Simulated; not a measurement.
# AlPt3 (Pm-3m): a series of runs

The runs below take AlPt3 through single point, equation of state, with PBEsol.

Everything below comes from runs of the program. Logs are shortened: lines on timing, memory, paths and dates and some standing lists are left out, and cuts for length are marked.

## 1. The structure

Symmetry: Pm-3m, No. 221, cubic system. Conventional cell: a = 3.890 Å, b = 3.890 Å, c = 3.890 Å, α = 90.00°, β = 90.00°, γ = 90.00°. Pt (site symmetry 4/mmm) has 8 Pt at 2.75 Å and 4 Al at 2.75 Å as nearest neighbours. Around Al (site symmetry m-3m) lie 12 Pt at 2.75 Å.

The cell comes from a database or a generator and needn't be the stable form of this composition.

## 2. Single point, PBEsol, 13.83 Å³/atom (volume scaled by 0.94)

input.yaml reads:

```yaml
crystal:
  lattice:
    - [3.8105230964, 0.0, 0.0]
    - [0.0, 3.8105230964, 0.0]
    - [0.0, 0.0, 3.8105230964]
  atoms:
    - { symbol: Pt, position: [0.5, 0.0, 0.5] }
    - { symbol: Pt, position: [0.5, 0.5, 0.0] }
    - { symbol: Pt, position: [0.0, 0.5, 0.5] }
    - { symbol: Al, position: [0.0, 0.0, 0.0] }
kpoints:
  mp_grid: { grid: [7, 7, 7] }
scf:
  occupations: { method: fermi_dirac, width: 0.05 }
hamiltonian:
  xc: pbesol
  pseudopotentials: { kind: all_electron, lapw: { basis_error: 0.002 } }
output:
  forces: true
  stress: true
  eigenvalues: true
```

Potentials or basis: all-electron LAPW, scalar-relativistic.

Launch:

```bash
dft run input.yaml --threads 2 --pin off --max-ram 6144MiB --backend cpu --events-out ev --progress --plain --runs-dir out
```

What it wrote:

```text
Warning: RAYON_NUM_THREADS=2 ignored (pool sized by the plan → 2); use --threads N
LAPW: plane waves up to 8.392 Å⁻¹, error target 2.0e-3 eV per atom; small_component_spin mean_spin; Al in spheres of 1.347 Å, 11 of its electrons in bands, Dirac shells []; Pt in spheres of 1.347 Å, 42 of its electrons in bands, Dirac shells [] (how accurate: hamiltonian.pseudopotentials.lapw.basis_error, Limitations)
Engine: dft, x86_64-unknown-linux-gnu
Pseudopotentials: kind: all_electron
Pseudopotential: Pt, LAPW, valence charge 42, lapw/all_electron/scalar/gaussian/Pt, Koelling and Harmon's equation, gaussian nucleus
Pseudopotential: Al, LAPW, valence charge 11, lapw/all_electron/scalar/gaussian/Al, Koelling and Harmon's equation, gaussian nucleus
Functional definition: PBEsol
  exchange = pbesol_x
  correlation = pbesol_c
Crystal: 4 atoms, lattice volume = 55.329 Å³
Basis set: ecut = 268.328632292853 eV, 515 PW (Γ), exchange–correlation at level 2
Bands: 83, of which v1, the nominal top of the filled ones, is band 69 counted from 1 (68 counted from 0)
Symmetry: 48 space group operations
Space group: Pm-3m (ITA 221), of the structure as read, at distance tolerance 3.8e-5 Å
k-points: 20 of 343
Non-local potential: Pt, projectors of the file, none
Non-local potential: Al, projectors of the file, none
Initial density: superposition of atomic densities (chi_scale 0.1, normalization cell, long waves kept (reshape's long-wave potential 0.00 eV rms))
Initial wavefunctions: plane waves of lowest kinetic energy (no species holds an atomic orbital)
Functional: x = pbesol(κ = 0.804, μ = 0.12345679012345678), c = pbesol(β = 0.046)
iter 1 solved again at ethr=8.07e-4 eV; its pass at ethr=1.00e-1 eV (dr2=1.11e0 eV) is discarded
SCF iter   1: F=—  HF=-1509053.488756 eV  |F-HF|=—  |Δ(HF+E_count)|=         —  Δρ=4.19e-2  dr2=1.11e0  ethr=8.07e-4  ⟨swp⟩=2.2  Hψ=10311  notcnv=0
preconditioner: auto → Kerker (q_TF=auto, 3.173 Å⁻¹)  [metal: Δε(μ)=0.018 eV  Ē_g=13.637 eV  σ=0.050 eV  W_gap=0.09  n_scr=26 (ndim 8)  ℏωp=28.7 eV  f_vac=0.000  D(μ)=2.01/eV (n_scr^D=18)]
iter 2 solved again at ethr=2.99e-5 eV; its pass at ethr=8.07e-4 eV (dr2=4.09e-2 eV) is discarded
SCF iter   2: F=—  HF=-1509051.902114 eV  |F-HF|=—  |Δ(HF+E_count)|=    1.59e0  Δρ=8.83e-3  dr2=4.09e-2  ethr=2.99e-5  ⟨swp⟩=2.0  Hψ=8599  notcnv=0
SCF iter   3: F=—  HF=-1509051.746712 eV  |F-HF|=—  |Δ(HF+E_count)|=   1.55e-1  Δρ=9.46e-3  dr2=4.28e-2  ethr=2.99e-5  ⟨swp⟩=2.0  Hψ=5075  notcnv=0
SCF iter   4: F=—  HF=-1509051.730491 eV  |F-HF|=—  |Δ(HF+E_count)|=         —  Δρ=4.09e-3  dr2=8.71e-3  ethr=2.99e-5  ⟨swp⟩=2.0  Hψ=4793  notcnv=0
the basis was enlarged: its passes take 777.6 KiB over the memory plan, 2 of 2 planned eigensolver slots
SCF iter   5: F=—  HF=-1509051.729380 eV  |F-HF|=—  |Δ(HF+E_count)|=   1.11e-3  Δρ=2.02e-3  dr2=2.69e-3  ethr=6.36e-6  ⟨swp⟩=2.0  Hψ=4858  notcnv=0
SCF iter   6: F=—  HF=-1509051.729508 eV  |F-HF|=—  |Δ(HF+E_count)|=   1.28e-4  Δρ=4.22e-4  dr2=1.70e-4  ethr=1.97e-6  ⟨swp⟩=2.0  Hψ=4858  notcnv=0
SCF iter   7: F=—  HF=-1509051.729445 eV  |F-HF|=—  |Δ(HF+E_count)|=   6.32e-5  Δρ=1.48e-4  dr2=1.02e-5  ethr=1.24e-7  ⟨swp⟩=2.0  Hψ=4859  notcnv=0
SCF iter   8: F=—  HF=-1509051.729443 eV  |F-HF|=—  |Δ(HF+E_count)|=   1.77e-6  Δρ=5.80e-5  dr2=1.35e-6  ethr=7.41e-9  ⟨swp⟩=2.0  Hψ=4858  notcnv=0
SCF iter   9: F=—  HF=-1509051.729443 eV  |F-HF|=—  |Δ(HF+E_count)|=   4.46e-7  Δρ=1.46e-5  dr2=2.02e-7  ethr=9.86e-10  ⟨swp⟩=2.0  Hψ=4858  notcnv=0
SCF iter  10: F=-1509051.729443 eV  HF=-1509051.729443 eV  |F-HF|=3.75e-8  |Δ(HF+E_count)|=   3.17e-8  Δρ=6.98e-6  dr2=5.00e-8  ethr=1.47e-10  ⟨swp⟩=2.0  Hψ=4858  notcnv=0
SCF 1 converged in 10 iterations: F = -1509051.729443 eV  dr2 = 5.00e-8
SCF converged after 10 iterations
Free energy (F): -1509051.729443 eV
Harris-Foulkes:  -1509051.729443 eV  (|F-HF|=3.75e-8)
Internal energy: -1509051.708275 eV  (E = F + TS)
E sigma→0 (E₀):  -1509051.718859 eV
Entropy (-TS):   -0.021168 eV (-5.292 meV/atom)
Fermi energy:    26.806855 eV
--- Per-component energies (eV) ---
  E_band       = -10526.713723
  E_kinetic    = 1712659.873045
  E_xc         = -29159.980699
  E_electrostatic = -3192551.600621  (all electrons and nuclei)
  E_smearing   = -0.021168  (= −TS)
  E_closure    = 0.000000  (closes the sum)
  E_atoms      = -1509024.034087  (free atoms, spherical and without spin; not in F)
  Σ components = -1509051.729443   (vs F -1509051.729443, Δ=0.00e0)
  Basis errors (estimates in eV, not in F): energy 3.7e-4 per atom: plane waves 2.9e-4 (1.5e-4 summed), levels above the bands 8.2e-146, relativity 1.6e-7, radial functions 7.4e-5, core shells 2.6e-7; eigenvalues (radial functions only) 3.1e-6; not estimated: angular momenta, meshes, grids; target (lapw.basis_error) 2.0e-3; muffin-tin radii Al 1.347 Å, Pt 1.347 Å
--- Forces (eV/Å), atoms counted from 1 ---
  atom   1  Pt     0.00000000     0.00000000     0.00000000
  atom   2  Pt    -0.00000000    -0.00000000    -0.00000000
  atom   3  Pt    -0.00000000    -0.00000000     0.00000000
  atom   4  Al     0.00000000    -0.00000000     0.00000000
  max |Σ_I F_I| component: 2.49e-30 eV/Å
--- Stress (GPa, compression-positive) ---
       14.229327      -0.000000       0.000000
       -0.000000      14.229327       0.000000
        0.000000       0.000000      14.229327
  P = ⅓ Tr σ = 14.2293 GPa (142.293 kbar)
--- Band table (eV; the first three rows and the last of 20) ---
  k-point 0: bands = ["-276.5042", "-276.5042", "-276.5042", "-276.5042", "-276.5042", "-276.5042", "-276.4792", "-276.4792", "-276.4792", "-276.4657", "-276.4657", "-276.4657", "-276.4319", "-276.4319", "-276.4319", "-76.1115", "-71.9594", "-71.9086", "-71.9086", "-40.4689", "-40.4689", "-40.4689", "-40.4613", "-40.4583", "-40.4583", "-40.4255", "-40.4255", "-40.4255", "-40.4243", "-40.4243", "-40.4243", "-40.4134", "-40.4134", "-40.4134", "-40.4125", "-40.4125", "-40.4125", "-40.3983", "-40.3983", "-40.3983", "-37.7976", "-37.7976", "-37.7976", "-26.3738", "-26.3738", "-26.3738", "-26.0839", "-26.0839", "-26.0839", "-25.9361", "-25.9361", "-25.9361", "15.4213", "18.7264", "20.2137", "20.2137", "20.2137", "20.2353", "20.2353", "24.0615", "24.0615", "24.0615", "25.7953", "25.7953", "26.8230", "26.8230", "26.8230", "26.9644", "27.5124", "27.5124", "27.5124", "33.5558", "34.4956", "34.4956", "35.9678", "35.9678", "35.9678", "39.1078", "39.1078", "39.1078", "42.0701", "43.3263", "43.3263"]
  k-point 1: bands = ["-276.5042", "-276.5042", "-276.5042", "-276.5042", "-276.5042", "-276.5042", "-276.4792", "-276.4792", "-276.4792", "-276.4657", "-276.4657", "-276.4657", "-276.4319", "-276.4319", "-276.4319", "-76.1115", "-71.9572", "-71.9108", "-71.9086", "-40.4689", "-40.4689", "-40.4688", "-40.4612", "-40.4584", "-40.4583", "-40.4255", "-40.4254", "-40.4254", "-40.4244", "-40.4244", "-40.4243", "-40.4134", "-40.4134", "-40.4134", "-40.4126", "-40.4126", "-40.4125", "-40.3983", "-40.3983", "-40.3983", "-37.7976", "-37.7976", "-37.7976", "-26.3619", "-26.3619", "-26.3536", "-26.0874", "-26.0874", "-26.0848", "-25.9593", "-25.9449", "-25.9449", "15.6928", "18.9129", "20.1872", "20.2948", "20.3543", "20.3543", "20.4813", "23.8153", "23.8153", "23.9154", "25.3605", "25.7998", "26.0856", "26.0856", "26.0926", "26.6866", "27.5132", "28.4295", "28.4295", "33.0156", "34.4795", "34.8672", "36.1479", "36.1479", "37.1763", "37.8524", "38.7785", "38.7785", "41.7609", "43.7396", "43.7396"]
  k-point 2: bands = ["-276.5042", "-276.5042", "-276.5042", "-276.5042", "-276.5042", "-276.5042", "-276.4792", "-276.4792", "-276.4792", "-276.4657", "-276.4657", "-276.4657", "-276.4319", "-276.4319", "-276.4319", "-76.1115", "-71.9512", "-71.9169", "-71.9086", "-40.4688", "-40.4688", "-40.4688", "-40.4608", "-40.4588", "-40.4583", "-40.4255", "-40.4252", "-40.4252", "-40.4245", "-40.4245", "-40.4244", "-40.4134", "-40.4133", "-40.4133", "-40.4127", "-40.4127", "-40.4126", "-40.3983", "-40.3983", "-40.3983", "-37.7976", "-37.7975", "-37.7975", "-26.3313", "-26.3313", "-26.2963", "-26.0992", "-26.0992", "-26.0871", "-26.0234", "-25.9649", "-25.9649", "16.4713", "19.3348", "19.9715", "20.5010", "20.7409", "20.7409", "21.1601", "23.3147", "23.3147", "23.5668", "24.1966", "24.9856", "25.1321", "25.1321", "25.6411", "26.0801", "27.5150", "29.9448", "29.9448", "31.7703", "34.4738", "35.3944", "35.3944", "36.1544", "36.5122", "38.8155", "39.4441", "39.4441", "41.4447", "44.1301", "44.1301"]
  k-point 19: bands = ["-276.5042", "-276.5042", "-276.5042", "-276.5042", "-276.5042", "-276.5042", "-276.4792", "-276.4792", "-276.4792", "-276.4657", "-276.4657", "-276.4657", "-276.4319", "-276.4319", "-276.4319", "-76.1115", "-71.9271", "-71.9246", "-71.9246", "-40.4705", "-40.4705", "-40.4653", "-40.4594", "-40.4593", "-40.4593", "-40.4267", "-40.4267", "-40.4267", "-40.4232", "-40.4232", "-40.4232", "-40.4138", "-40.4138", "-40.4138", "-40.4121", "-40.4121", "-40.4121", "-40.4001", "-40.3975", "-40.3975", "-37.7978", "-37.7978", "-37.7978", "-26.5188", "-26.3008", "-26.2988", "-26.2988", "-25.9882", "-25.9882", "-25.9409", "-25.9409", "-25.9404", "18.3369", "19.4123", "19.6853", "19.6853", "22.4049", "22.4049", "22.6370", "23.0184", "23.5577", "23.5577", "24.2643", "24.2643", "24.4868", "25.0935", "25.0935", "26.0362", "27.0025", "27.2126", "27.2126", "31.1029", "31.6757", "31.6757", "32.5842", "40.5667", "40.5667", "41.3946", "41.5394", "42.2453", "42.5084", "42.5084", "43.9777"]
```

Run time: 10 s. Hardware: 2 threads of Intel Xeon 6975P-C (Granite Rapids), shared host; peak memory 0.54 GiB.

What came out:

```yaml
Free_energy: -1509051.7294 eV
Pressure: 14.2 GPa
Band_gap_on_the_k_mesh: none (metal or under the smearing width)
```

## 3. Single point, PBEsol, 14.13 Å³/atom (volume scaled by 0.96)

input.yaml, as its differences from that of step 2:

```diff
@@ -2,5 +2,5 @@
   lattice:
-    - [3.8105230964, 0.0, 0.0]
-    - [0.0, 3.8105230964, 0.0]
-    - [0.0, 0.0, 3.8105230964]
+    - [3.8373586502, 0.0, 0.0]
+    - [0.0, 3.8373586502, 0.0]
+    - [0.0, 0.0, 3.8373586502]
   atoms:
```

Potentials or basis: all-electron LAPW, scalar-relativistic.

Launch:

```bash
dft run input.yaml --threads 2 --pin off --max-ram 6144MiB --backend cpu --events-out ev --progress --plain --runs-dir out
```

It took 12 s on 2 threads of Intel Xeon 6975P-C (Granite Rapids), shared host; peak memory 0.54 GiB.

It converged, with:

```
Free energy            : -1509051.8098 eV
Pressure               : 7.8 GPa
Band gap on the k mesh : none (metal or under the smearing width)
```

## 4. Single point, PBEsol, 14.42 Å³/atom (volume scaled by 0.98)

input.yaml, as its differences from that of step 3:

```diff
@@ -2,5 +2,5 @@
   lattice:
-    - [3.8373586502, 0.0, 0.0]
-    - [0.0, 3.8373586502, 0.0]
-    - [0.0, 0.0, 3.8373586502]
+    - [3.8638240289, 0.0, 0.0]
+    - [0.0, 3.8638240289, 0.0]
+    - [0.0, 0.0, 3.8638240289]
   atoms:
```

Launch:

```bash
dft run input.yaml --threads 2 --pin off --max-ram 6144MiB --backend cpu --events-out ev --progress --plain --runs-dir out
```

Wall time 9.4 s (2 threads of Intel Xeon 6975P-C (Granite Rapids), shared host); peak memory 0.54 GiB.

It converged, with:

| Quantity | Value |
| --- | --- |
| Free energy | -1509051.8456 eV |
| Pressure | 2.1 GPa |
| Band gap on the k mesh | none (metal or under the smearing width) |

## 5. Single point, PBEsol, 14.72 Å³/atom

input.yaml, as its differences from that of step 4:

```diff
@@ -2,5 +2,5 @@
   lattice:
-    - [3.8638240289, 0.0, 0.0]
-    - [0.0, 3.8638240289, 0.0]
-    - [0.0, 0.0, 3.8638240289]
+    - [3.88993174, 0.0, 0.0]
+    - [0.0, 3.88993174, 0.0]
+    - [0.0, 0.0, 3.88993174]
   atoms:
```

Launch:

```bash
dft run input.yaml --threads 2 --pin off --max-ram 6144MiB --backend cpu --events-out ev --progress --plain --runs-dir out
```

Run time: 10 s. Hardware: 2 threads of Intel Xeon 6975P-C (Granite Rapids), shared host; peak memory 0.51 GiB.

It converged, with:

```yaml
Free_energy: -1509051.8419 eV
Pressure: -3.0 GPa
Band_gap_on_the_k_mesh: none (metal or under the smearing width)
```

## 6. Single point, PBEsol, 15.01 Å³/atom (volume scaled by 1.02)

input.yaml, as its differences from that of step 5:

```diff
@@ -2,5 +2,5 @@
   lattice:
-    - [3.88993174, 0.0, 0.0]
-    - [0.0, 3.88993174, 0.0]
-    - [0.0, 0.0, 3.88993174]
+    - [3.9156936281, 0.0, 0.0]
+    - [0.0, 3.9156936281, 0.0]
+    - [0.0, 0.0, 3.9156936281]
   atoms:
```

Potentials or basis: all-electron LAPW, scalar-relativistic.

Launch:

```bash
dft run input.yaml --threads 2 --pin off --max-ram 6144MiB --backend cpu --events-out ev --progress --plain --runs-dir out
```

Run time: 11 s. Hardware: 2 threads of Intel Xeon 6975P-C (Granite Rapids), shared host; peak memory 0.53 GiB.

Results (log left out):

```yaml
Free_energy: -1509051.8032 eV
Pressure: -7.4 GPa
Band_gap_on_the_k_mesh: none (metal or under the smearing width)
```

## 7. Single point, PBEsol, 15.30 Å³/atom (volume scaled by 1.04)

input.yaml, as its differences from that of step 6:

```diff
@@ -2,5 +2,5 @@
   lattice:
-    - [3.9156936281, 0.0, 0.0]
-    - [0.0, 3.9156936281, 0.0]
-    - [0.0, 0.0, 3.9156936281]
+    - [3.9411209226, 0.0, 0.0]
+    - [0.0, 3.9411209226, 0.0]
+    - [0.0, 0.0, 3.9411209226]
   atoms:
```

Launch:

```bash
dft run input.yaml --threads 2 --pin off --max-ram 6144MiB --backend cpu --events-out ev --progress --plain --runs-dir out
```

Wall time 10 s (2 threads of Intel Xeon 6975P-C (Granite Rapids), shared host); peak memory 0.52 GiB.

It converged, with:

```
Free energy            : -1509051.7338 eV
Pressure               : -11.4 GPa
Band gap on the k mesh : none (metal or under the smearing width)
```

## 8. Single point, PBEsol, 15.60 Å³/atom (volume scaled by 1.06)

input.yaml, as its differences from that of step 7:

```diff
@@ -2,5 +2,5 @@
   lattice:
-    - [3.9411209226, 0.0, 0.0]
-    - [0.0, 3.9411209226, 0.0]
-    - [0.0, 0.0, 3.9411209226]
+    - [3.9662242805, 0.0, 0.0]
+    - [0.0, 3.9662242805, 0.0]
+    - [0.0, 0.0, 3.9662242805]
   atoms:
```

Launch:

```bash
dft run input.yaml --threads 2 --pin off --max-ram 6144MiB --backend cpu --events-out ev --progress --plain --runs-dir out
```

It took 11 s on 2 threads of Intel Xeon 6975P-C (Granite Rapids), shared host; peak memory 0.49 GiB.

The run converged. Its results:

```yaml
Free_energy: -1509051.6372 eV
Pressure: -14.9 GPa
Band_gap_on_the_k_mesh: none (metal or under the smearing width)
```

## 9. Equation of state, PBEsol

Potentials or basis: all-electron LAPW, scalar-relativistic.

No new run: the results of the series are fitted here.

What came out:

```yaml
Equilibrium_volume: 14.54 Å³/atom
Bulk_modulus: 252 GPa
Pressure_derivative_of_the_bulk_modulus: 5.1
```

Energy against volume, from the lowest point:
| volume (Å³/atom) | energy (meV/atom) |
| --- | --- |
| 13.832 | 29.03 |
| 14.127 | 8.94 |
| 14.421 | 0.00 |
| 14.715 | 0.93 |
| 15.009 | 10.59 |
| 15.304 | 27.95 |
| 15.598 | 52.11 |

Spin-orbit coupling is left out, which matters for the levels of Pt.
